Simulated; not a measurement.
# Ta2O5: a single-point run

The task is a single point on Ta2O5 that gives the gradients at the nuclei.

Computed with an electronic-structure code (DFT, PBE, plane-wave PAW, default files, scalar-relativistic, frozen cores, unless a step's input says otherwise).

**1. The system as given**

It takes space group Pccm (No. 49, orthorhombic). Conventional cell: a = 3.677 Å, b = 6.217 Å, c = 7.794 Å, α = 90.00°, β = 90.00°, γ = 90.00°. Ta (site symmetry 2/m) is surrounded by 6 O at 1.95 to 2.16 Å. Ta (site symmetry 2/m) has 6 O at 1.84 to 1.98 Å as nearest neighbours. O (site symmetry m) is surrounded by 3 Ta at 1.98 to 2.16 Å. O (site symmetry 222) is surrounded by 2 Ta at 1.95 Å. O (site symmetry 2/m) has 2 Ta at 1.84 Å as nearest neighbours.

Structure file:

```cif
data_structure
_symmetry_space_group_name_H-M 'P 1'
_symmetry_Int_Tables_number 1
_cell_length_a 3.6770
_cell_length_b 6.2170
_cell_length_c 7.7940
_cell_angle_alpha 90.000
_cell_angle_beta 90.000
_cell_angle_gamma 90.000
_cell_volume 178.17
loop_
_atom_site_label
_atom_site_type_symbol
_atom_site_fract_x
_atom_site_fract_y
_atom_site_fract_z
_atom_site_occupancy
Ta1 Ta 0.50000 0.50000 0.50000 1
Ta2 Ta 0.50000 0.50000 0.00000 1
Ta3 Ta 0.00000 0.00000 0.50000 1
Ta4 Ta 0.00000 0.00000 0.00000 1
O1 O 0.99800 0.68100 0.50000 1
O2 O 0.00200 0.31900 0.50000 1
O3 O 0.00200 0.68100 0.00000 1
O4 O 0.99800 0.31900 0.00000 1
O5 O 0.50000 0.50000 0.75000 1
O6 O 0.50000 0.50000 0.25000 1
O7 O 0.50000 0.00000 0.50000 1
O8 O 0.50000 0.00000 0.00000 1
O9 O 0.00000 0.00000 0.75000 1
O10 O 0.00000 0.00000 0.25000 1
```

**2. The run**

Contents of input.yaml:

```yaml
crystal:
  lattice:
    - [3.677, 0.0, 0.0]
    - [0.0, 6.217, 0.0]
    - [0.0, 0.0, 7.794]
  atoms:
    - { symbol: Ta, position: [0.5, 0.5, 0.5] }
    - { symbol: Ta, position: [0.5, 0.5, 0.0] }
    - { symbol: Ta, position: [0.0, 0.0, 0.5] }
    - { symbol: Ta, position: [0.0, 0.0, 0.0] }
    - { symbol: O, position: [0.998, 0.681, 0.5] }
    - { symbol: O, position: [0.002, 0.319, 0.5] }
    - { symbol: O, position: [0.002, 0.681, 0.0] }
    - { symbol: O, position: [0.998, 0.319, 0.0] }
    - { symbol: O, position: [0.5, 0.5, 0.75] }
    - { symbol: O, position: [0.5, 0.5, 0.25] }
    - { symbol: O, position: [0.5, 0.0, 0.5] }
    - { symbol: O, position: [0.5, 0.0, 0.0] }
    - { symbol: O, position: [0.0, 0.0, 0.75] }
    - { symbol: O, position: [0.0, 0.0, 0.25] }
kpoints:
  mp_grid: { grid: [7, 4, 3] }
scf:
  occupations: { method: fermi_dirac, width: 0.02 }
  max_iter: 100
hamiltonian:
  xc: pbe
  pseudopotentials: { kind: paw, frozen_core: stored }
output:
  forces: true
  stress: true
  populations: true
  efg: { quadrupole_moments_barn: { Ta: 3.17, O: -0.02558 } }
basis:
  ecutwfc: "120 eV"
```

On the command line:

```sh
$ dft run input.yaml --threads 4 --pin off --max-ram 8192MiB --backend cpu --events-out ev --progress --plain --runs-dir out
```

**Question.** How will this run end, and is anything wrong with its input?

This run ends as converged, with warnings (cutoff below recommended, gradients without spin orbit). It gives a largest force of 4.2 eV/Å, which is large; a structure far from rest gives such values too, whatever the setting.

The suspect setting: basis.ecutwfc is 120 eV. The basis cutoff is far too low: the plane waves can't represent the orbitals near the cores. The potentials' recommended cutoff is 420 eV.

The test: delete basis.ecutwfc (the default then holds).

Of two timed runs behind this (inputs of 14 atoms), the shorter took 0.67 s of wall time and the longer 2.1 s, on 4 threads of AMD EPYC 9R45 (Zen 5). The hosts were shared, so the times are rough. The program was a development build.
